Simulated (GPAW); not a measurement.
# CaSi2 (P-3m1) in GPAW: convergence with k mesh

Aim: find how far k mesh must go before the results for CaSi2 settle, at PBE. This setting moves, with any that are tied to it; all else stays.

All numbers are computed with GPAW 26.7.0; they aren't measurements. Logs are shortened: lines on timing, memory, paths and dates and some standing lists are left out, and cuts for length are marked. The log counts tension as positive stress, the text compression.

### Step 1. Starting point

Symmetry: P-3m1, No. 164, trigonal system. The conventional cell has a = 3.850 Å, b = 3.850 Å, c = 5.200 Å, α = 90.00°, β = 90.00°, γ = 120.00°. Around Ca (site symmetry -3m) lie 6 Si at 3.04 Å. Si (site symmetry 3m) is surrounded by 3 Si at 2.45 Å.

Measurements of this composition are mostly on another form, of space group No. 166.

### Step 2. With k mesh 2 × 2 × 1

run.py reads:

```python
from ase import Atoms
from ase.dft.bandgap import bandgap
from ase.io import write
from ase.units import GPa
from gpaw import GPAW, PW

atoms = Atoms(['Ca', 'Si', 'Si'],
              cell=[[3.85, 0.0, 0.0],
                    [-1.925, 3.3341978046, 0.0],
                    [0.0, 0.0, 5.2]],
              scaled_positions=[[0.0, 0.0, 0.0],
                                [0.6666666667, 0.3333333333, 0.6],
                                [0.3333333333, 0.6666666667, 0.4]],
              pbc=True)

calc = GPAW(mode=PW(600),
            xc='PBE',
            kpts={'size': (2, 2, 1), 'gamma': True},
            occupations={'name': 'fermi-dirac', 'width': 0.05},
            nbands=19,
            convergence={'density': 1e-05, 'energy': 1e-05},
            maxiter=100,
            txt='gpaw.txt')
atoms.calc = calc
energy = atoms.get_potential_energy()
forces = atoms.get_forces()
stress = atoms.get_stress()
calc.write('gs.gpw')
write('result.traj', atoms)
print(f'Energy: {energy:.6f} eV')
print('Forces (eV/A):')
print(forces.round(4))
print('Stress (GPa):', (stress / GPa).round(3))
print('Fermi level:', round(calc.get_fermi_level(), 4), 'eV')
print(f'Gap: {bandgap(calc)[0]:.4f} eV, direct: {bandgap(calc, direct=True)[0]:.4f} eV')
```

Potentials or basis: GPAW PAW data sets (gpaw-data 1.2.1), pw.

Launch:

```sh
> OMP_NUM_THREADS=1 python run.py
```

gpaw.txt:

```text
__  _  _
 | _ |_)|_||  |
 |__||  | ||/\| - 26.7.0

Input parameters:
  mode=PW(ecut=600.0),
  convergence={'density': 1e-05, 'energy': 1e-05},
  kpts=MonkhorstPack(size=(2, 2, 1), gamma=True),
  maxiter=100,
  nbands=19,
  occupations=Occupations(name='fermi-dirac', width=0.05),
  xc=XC(name='PBE')

Diagonalizing LCAO Hamiltonian
Converting LCAO to pw mode

         Si  Si

       Ca

Atoms  # Å, Bohr magnetons
|   | symbol |         x |        y |        z |    initial magnetic moments |
|---|--------|-----------|----------|----------|-----------------------------|
| 0 |     Ca |  0.000000 | 0.000000 | 0.000000 | ( 0.0000,  0.0000,  0.0000) |
| 1 |     Si |  1.925000 | 1.111399 | 3.120000 | ( 0.0000,  0.0000,  0.0000) |
| 2 |     Si | -0.000000 | 2.222799 | 2.080000 | ( 0.0000,  0.0000,  0.0000) |

Unit cell  # Å
| periodic |         x |        y |        z |  lengths |     angles |
|----------|-----------|----------|----------|----------|------------|
|      yes |  3.850000 | 0.000000 | 0.000000 | 3.850000 |  90.000000 |
|      yes | -1.925000 | 3.334198 | 0.000000 | 3.850000 |  90.000000 |
|      yes |  0.000000 | 0.000000 | 5.200000 | 5.200000 | 120.000000 |

Number of symmetries: 12
Symmetry operations  # r_c * U_cc + t_c -> r_c
|    | kind |            matrix            |
|----|------|------------------------------|
|  0 |  σ   |  1, 1, 0,  0,-1, 0,  0, 0, 1 |
|  1 |  S6  |  1, 1, 0, -1, 0, 0,  0, 0,-1 |
|  2 |  E   |  1, 0, 0,  0, 1, 0,  0, 0, 1 |
|  3 |  C2  |  1, 0, 0, -1,-1, 0,  0, 0,-1 |
|  4 |  C2  |  0, 1, 0,  1, 0, 0,  0, 0,-1 |
|  5 |  C3  |  0, 1, 0, -1,-1, 0,  0, 0, 1 |
|  6 |  S6  |  0,-1, 0,  1, 1, 0,  0, 0,-1 |
|  7 |  σ   |  0,-1, 0, -1, 0, 0,  0, 0, 1 |
|  8 |  σ   | -1, 0, 0,  1, 1, 0,  0, 0, 1 |
|  9 |  i   | -1, 0, 0,  0,-1, 0,  0, 0,-1 |
| 10 |  C3  | -1,-1, 0,  1, 0, 0,  0, 0, 1 |
| 11 |  C2  | -1,-1, 0,  0, 1, 0,  0, 0,-1 |

BZ-sampling:
  Number of BZ points: 4
  Number of IBZ points: 2

  Monkhorst-Pack size: [2, 2, 1]
  Monkhorst-Pack shift: [0.25, 0.25, 0.0]

K-points  # in reciprocal-cell coordinates
|   |                                coordinates |     weight |
[... 100 lines left out ...]
  ecut: 4800.0  # eV

xc functional:
  name: PBE with 2 nearest neighbor stencil

convergence criteria:
- Maximum integral of absolute [dens]ity change: 1e-05 electrons / valence electron
- Maximum [total energy] change in last 3 cyles: 1e-05 eV / valence electron
- Maximum integral of absolute [eigenst]ate change: 4e-08 eV^2 / valence electron
maximum number of iterations: 100

SCF iterations
|iter     | |      energy | eigst |  dens |
|---------|-|-------------|-------|-------|
|iter:   1| |  -11.792315 | +0.13 |       |
|iter:   2| |  -11.774753 | -1.54 | -0.97 |
|iter:   3| |  -11.648641 | -2.51 | -1.01 |
|iter:   4| |  -11.606990 | -2.87 | -1.35 |
|iter:   5| |  -11.599452 | -3.68 | -1.92 |
|iter:   6| |  -11.599489 | -5.56 | -2.74 |
|iter:   7| |  -11.599497c| -6.22 | -3.14 |
|iter:   8| |  -11.599499c| -7.37 | -3.73 |
|iter:   9| |  -11.599499c| -7.82c| -4.67 |
|iter:  10| |  -11.599499c| -8.64c| -5.22c|

Converged in 10 steps
Energy contributions relative to reference atoms: (reference = -34283.557733)

Energy contributions:
  Kinetic:          17.924603
  Coulomb:         -10.517443
  Zero:             -0.551963
  External:          0.000000
  Xc:              -18.454503
  Entropy:          -0.000387
  Spinorbit:         0.000000
  ----------------------------
  Free energy:     -11.599692
  Extrapolated:    -11.599499

dipole moment: (-6.356243, -11.009335, -17.170110)  # |e|*Ang

Fermi level: 5.775
Eigenvalues  # (at kpt = [0.000, 0.000, 0.000])
| band index |      eig [eV] | occ [0-2] |
|------------|---------------|-----------|
|          0 |       -35.660 |     2.000 |
|          1 |       -16.711 |     2.000 |
|          2 |       -16.652 |     2.000 |
|          3 |       -16.652 |     2.000 |
|          4 |        -4.914 |     2.000 |
|          5 |         1.778 |     2.000 |
[... 9 lines left out ...]
|         15 |         9.232 |     0.000 |
|         16 |         9.232 |     0.000 |
|        ... |               |           |
|         18 |        13.463 |     0.000 |

Gap: 0.798 eV
Transition (v -> c):
  (s=0, k=0, n=8, [0.00, 0.00, 0.00]) -> (s=0, k=1, n=9, [0.50, 0.50, 0.00])
Direct/indirect transitions are different
Direct gap: 0.987 eV
Transition at: (s=0, k=1, n=8, [0.50, 0.50, 0.00])

Forces  # eV/Ang
|        x |        y |        z |
|----------|----------|----------|
| -0.00000 |  0.00000 |  0.00000 |  # Ca   0
| -0.00000 |  0.00000 | -0.76487 |  # Si   1
|  0.00000 | -0.00000 |  0.76487 |  # Si   2

Stress tensor  # eV/Ang^3
|         x |         y |         z |
|-----------|-----------|-----------|
| -0.013526 |  0.000000 |  0.000000 |
|  0.000000 | -0.013526 |  0.000000 |
|  0.000000 |  0.000000 | -0.048941 |

# Writing to gs.gpw (mode='')
```

Run time: 4 s. Hardware: 1 thread of Arm Neoverse V1, shared host; peak memory 0.14 GiB.

Results:

| Quantity | Value |
| --- | --- |
| Free energy | -11.5997 eV |
| Pressure | 4.1 GPa |
| Largest force | 0.765 eV/Å |
| Band gap on the k mesh | 0.80 eV, indirect (least direct gap 0.99 eV) |

### Step 3. With k mesh 3 × 3 × 2

run.py, as its differences from that of step 2:

```diff
@@ -17,3 +17,3 @@
             xc='PBE',
-            kpts={'size': (2, 2, 1), 'gamma': True},
+            kpts={'size': (3, 3, 2), 'gamma': True},
             occupations={'name': 'fermi-dirac', 'width': 0.05},
```

Potentials or basis: GPAW PAW data sets (gpaw-data 1.2.1), pw.

Launch:

```sh
> OMP_NUM_THREADS=1 python run.py
```

It took 7 s on 1 thread of Arm Neoverse V1, shared host; peak memory 0.15 GiB.

Results:

| Quantity | Value |
| --- | --- |
| Free energy | -13.4959 eV |
| Pressure | -0.3 GPa |
| Largest force | 1.011 eV/Å |
| Band gap on the k mesh | none (metal or under the smearing width) |

### Step 4. With k mesh 4 × 4 × 2

run.py, as its differences from that of step 3:

```diff
@@ -17,3 +17,3 @@
             xc='PBE',
-            kpts={'size': (3, 3, 2), 'gamma': True},
+            kpts={'size': (4, 4, 2), 'gamma': True},
             occupations={'name': 'fermi-dirac', 'width': 0.05},
```

Launch:

```sh
> OMP_NUM_THREADS=1 python run.py
```

Wall time 8.6 s (1 thread of Arm Neoverse V1, shared host); peak memory 0.15 GiB.

What came out:

```
Free energy            : -13.7511 eV
Pressure               : -0.9 GPa
Largest force          : 0.969 eV/Å
Band gap on the k mesh : none (metal or under the smearing width)
```

### Step 5. With k mesh 4 × 4 × 3

run.py, as its differences from that of step 4:

```diff
@@ -17,3 +17,3 @@
             xc='PBE',
-            kpts={'size': (4, 4, 2), 'gamma': True},
+            kpts={'size': (4, 4, 3), 'gamma': True},
             occupations={'name': 'fermi-dirac', 'width': 0.05},
```

Launch:

```sh
> OMP_NUM_THREADS=1 python run.py
```

Run time: 10 s. Hardware: 1 thread of Arm Neoverse V1, shared host; peak memory 0.15 GiB.

It converged, with:

```yaml
Free_energy: -13.6953 eV
Pressure: -0.5 GPa
Largest_force: 0.809 eV/Å
Band_gap_on_the_k_mesh: 0.25 eV, indirect (least direct gap 1.11 eV)
```

### Step 6. With k mesh 5 × 5 × 3

run.py, as its differences from that of step 5:

```diff
@@ -17,3 +17,3 @@
             xc='PBE',
-            kpts={'size': (4, 4, 3), 'gamma': True},
+            kpts={'size': (5, 5, 3), 'gamma': True},
             occupations={'name': 'fermi-dirac', 'width': 0.05},
```

Potentials or basis: GPAW PAW data sets (gpaw-data 1.2.1), pw.

Launch:

```sh
> OMP_NUM_THREADS=1 python run.py
```

It took 12 s on 1 thread of Arm Neoverse V1, shared host; peak memory 0.15 GiB.

Results (log left out):

* Free energy: -13.7841 eV
* Pressure: -0.7 GPa
* Largest force: 0.781 eV/Å
* Band gap on the k mesh: 0.46 eV, indirect (least direct gap 1.40 eV)

### Step 7. With k mesh 6 × 6 × 4

run.py, as its differences from that of step 6:

```diff
@@ -17,3 +17,3 @@
             xc='PBE',
-            kpts={'size': (5, 5, 3), 'gamma': True},
+            kpts={'size': (6, 6, 4), 'gamma': True},
             occupations={'name': 'fermi-dirac', 'width': 0.05},
```

Launch:

```sh
> OMP_NUM_THREADS=1 python run.py
```

It took 21 s on 1 thread of Arm Neoverse V1, shared host; peak memory 0.17 GiB.

It converged, with:

- Free energy: -13.8231 eV
- Pressure: -0.9 GPa
- Largest force: 0.833 eV/Å
- Band gap on the k mesh: none (metal or under the smearing width)

### Step 8. With k mesh 7 × 7 × 5

run.py, as its differences from that of step 7:

```diff
@@ -17,3 +17,3 @@
             xc='PBE',
-            kpts={'size': (6, 6, 4), 'gamma': True},
+            kpts={'size': (7, 7, 5), 'gamma': True},
             occupations={'name': 'fermi-dirac', 'width': 0.05},
```

Launch:

```sh
> OMP_NUM_THREADS=1 python run.py
```

It took 27 s on 1 thread of Arm Neoverse V1, shared host; peak memory 0.18 GiB.

It converged, with:

| Item | Value |
| --- | --- |
| Free energy | -13.8262 eV |
| Pressure | -1.0 GPa |
| Largest force | 0.855 eV/Å |
| Band gap on the k mesh | none (metal or under the smearing width) |

### Step 9. With k mesh 9 × 9 × 6

run.py, as its differences from that of step 8:

```diff
@@ -17,3 +17,3 @@
             xc='PBE',
-            kpts={'size': (7, 7, 5), 'gamma': True},
+            kpts={'size': (9, 9, 6), 'gamma': True},
             occupations={'name': 'fermi-dirac', 'width': 0.05},
```

Potentials or basis: GPAW PAW data sets (gpaw-data 1.2.1), pw.

Launch:

```sh
> OMP_NUM_THREADS=1 python run.py
```

Wall time 50 s (1 thread of Arm Neoverse V1, shared host); peak memory 0.21 GiB.

It converged, with:

| Property | Result |
| --- | --- |
| Free energy | -13.8361 eV |
| Pressure | -1.0 GPa |
| Largest force | 0.841 eV/Å |
| Band gap on the k mesh | none (metal or under the smearing width) |

### Step 10. With k mesh 11 × 11 × 7

run.py, as its differences from that of step 9:

```diff
@@ -17,3 +17,3 @@
             xc='PBE',
-            kpts={'size': (9, 9, 6), 'gamma': True},
+            kpts={'size': (11, 11, 7), 'gamma': True},
             occupations={'name': 'fermi-dirac', 'width': 0.05},
```

Launch:

```sh
> OMP_NUM_THREADS=1 python run.py
```

Wall time 74 s (1 thread of Arm Neoverse V1, shared host); peak memory 0.25 GiB.

Results (log left out):

```
Free energy            : -13.8364 eV
Pressure               : -1.0 GPa
Largest force          : 0.845 eV/Å
Band gap on the k mesh : none (metal or under the smearing width)
```

### Step 11. The series at a glance

| k mesh | energy less the tightest run, at zero smearing (meV/atom) | pressure (GPa) | largest force (eV/Å) | gap on the mesh (eV) | SCF cycles | CPU time (s) | peak memory (GiB) |
| --- | --- | --- | --- | --- | --- | --- | --- |
| 2 × 2 × 1 | 745.24 | 4.06 | 0.765 | 0.798 | 10 | 4 | 0.14 |
| 3 × 3 × 2 | 115.90 | -0.33 | 1.011 | 0.000 | 10 | 7 | 0.15 |
| 4 × 4 × 2 | 29.05 | -0.91 | 0.969 | 0.000 | 10 | 8.6 | 0.15 |
| 4 × 4 × 3 | 47.11 | -0.55 | 0.809 | 0.247 | 11 | 10 | 0.15 |
| 5 × 5 × 3 | 17.17 | -0.75 | 0.781 | 0.455 | 10 | 12 | 0.15 |
| 6 × 6 × 4 | 4.52 | -0.92 | 0.833 | 0.000 | 10 | 21 | 0.17 |
| 7 × 7 × 5 | 3.76 | -0.97 | 0.855 | 0.000 | 10 | 27 | 0.18 |
| 9 × 9 × 6 | 0.08 | -0.96 | 0.841 | 0.000 | 10 | 50 | 0.21 |
| 11 × 11 × 7 | 0.00 | -0.97 | 0.845 | 0.000 | 10 | 74 | 0.25 |

Against the tightest run, the energy stays within 1 meV/atom from 9 × 9 × 6 on; the pressure stays within 0.1 GPa from 6 × 6 × 4 on; the largest force stays within 0.005 eV/Å from 9 × 9 × 6 on; the gap on the mesh stays within 0.01 eV from 6 × 6 × 4 on. Meshes of other sizes hit other points, so gaps and Fermi surfaces needn't settle smoothly. The tightest run that finished is the yardstick and may itself not be fully converged.
